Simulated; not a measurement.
# TlF: levels along high-symmetry lines

```yaml
crystal:
  lattice:
    - [-1.88550, 1.88550, 3.05750]
    - [1.88550, -1.88550, 3.05750]
    - [1.88550, 1.88550, -3.05750]
  atoms:
    - { symbol: Tl, position: [0.00000, 0.00000, 0.00000] }
    - { symbol: F, position: [0.50000, 0.50000, 0.00000] }
```

Atom numbers follow the list: Tl1, F2.

The cell comes from COD entry 1542071, which wasn't checked; take it as a given geometry.

These are results of DFT, PBE, all-electron LAPW, Dirac equation with spin-orbit coupling, not measurements.

Sampling and basis: a Γ-centred 10×10×10 k mesh, Fermi–Dirac smearing of 0.02 eV, basis error target 0.25 meV/atom, no spin polarisation.

Points in fractions of the reciprocal vectors of this cell: Γ (0, 0, 0), X (0, 0, 0.5), P (0.25, 0.25, 0.25), N (0, 0.5, 0), M (0.5, 0.5, -0.5), S (0.345, 0.655, -0.345), S0 (-0.345, 0.345, 0.345). The path joins them by straight lines in the order Γ–X–P–N–Γ–M–S–S0–Γ; legs that retrace an earlier one aren't tabulated. Energies are in eV from the top of the valence band.

Task: List the levels at Γ between -20 and 10 eV.

Result: -10.84 (×2), -10.80 (×2), -8.70 (×2), -8.66 (×2), -8.57 (×2), -4.93 (×2), -2.90 (×2), -2.81 (×2), -2.56 (×2), 7.48 (×2).

Task: List the levels at N between -20 and 10 eV.

Result: -10.85 (×2), -10.80 (×2), -8.78 (×2), -8.65 (×2), -8.57 (×2), -5.23 (×2), -2.51 (×2), -2.37 (×2), 0.00 (×2), 1.80 (×2), 6.25 (×2), 8.32 (×2).

Task: List the levels at M between -20 and 10 eV.

Result: -10.79 (×2), -10.75 (×2), -8.67 (×2), -8.56 (×2), -8.48 (×2), -3.67 (×2), -3.12 (×2), -3.01 (×2), -2.88 (×2), 2.96 (×2), 7.20 (×2), 8.41 (×2), 9.69 (×2).

Task: What is the band gap?

Result: 1.80 eV, direct at N (0, 0.5, 0).

Kohn–Sham gaps of semilocal functionals usually fall short of measured ones.

Cost: the run behind this (2 atoms in its input) took 2.7 min of wall time on one thread (processor not recorded). The program was a development build.
